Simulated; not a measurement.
NiS (Millerite):

```xyz
6
Lattice="4.8095 2.7768 1.0500 -4.8095 2.7768 1.0500 0.0000 -5.5535 1.0500" Properties=species:S:1:pos:R:3 pbc="T T T"
Ni    1.2670    0.7315    0.2772
Ni    0.0000   -1.4630    0.2772
Ni   -1.2670    0.7315    0.2772
S    -1.6218   -0.9363    1.9416
S     0.0000    1.8727    1.9416
S     1.6218   -0.9363    1.9416
```

* Program: an electronic-structure code
* Task: relaxation of cell and atoms
* Functional: LDA
* Potentials or basis: built-in PAW
* Cutoff: 420 eV (not typed: the program's choice for these potentials)
* k mesh: 9 × 9 × 9
* Occupations: fermi-dirac, width 0.05 eV
* Spin: collinear spin, ferromagnetic start
* Starting moments: [1.0, 1.0, 1.0, 0.0, 0.0, 0.0] μB

At the start: volume 14.02 Å³/atom.

Problem. Where does the relaxation end?

Solution. It ends after 6 steps and the volume is 12.81 Å³/atom (-8.6 %); space group R3m (No. 160, to 0.05 Å); moment 0.00 μB per cell.

The path:
| step | energy change (eV) | largest force (eV/Å) | volume (Å³) |
| --- | --- | --- | --- |
| 1 | 0.0000 | 0.2611 | 84.13 |
| 2 | -0.2304 | 0.1403 | 80.03 |
| 3 | -0.2908 | 0.0371 | 76.29 |
| 4 | -0.2927 | 0.0093 | 76.60 |
| 5 | -0.2931 | 0.0014 | 76.89 |
| 6 | -0.2909 | 0.0012 | 76.89 |

Final structure:
```xyz
6
Lattice="4.6573 2.6889 1.0233 -4.6573 2.6889 1.0233 0.0000 -5.3778 1.0233" Properties=species:S:1:pos:R:3 pbc="T T T"
Ni    1.2323    0.7115    0.2807
Ni    0.0000   -1.4229    0.2807
Ni   -1.2323    0.7115    0.2807
S    -1.5710   -0.9070    1.8817
S     0.0000    1.8141    1.8817
S     1.5710   -0.9070    1.8817
```

Caveat: the plane-wave basis is chosen anew once the cell has moved, so the energies of steps on either side of that aren't comparable; the PAW data sets come from PBE, with cores solved anew for the run's functional, which leaves a small shift of forces and pressure; the starting moments weren't kept.

Cost: the LDA cell relaxation behind this (6 atoms in its input) took 2.5 min of wall time on 2 threads of Intel Xeon Platinum 8488C (Sapphire Rapids), with a peak memory of 0.81 GiB. Command: `dft run input.yaml --threads 2 --pin off --max-ram 5632MiB --backend cpu --events-out ev --progress --plain --runs-dir out`. The host was shared with other jobs. The program was a development build.
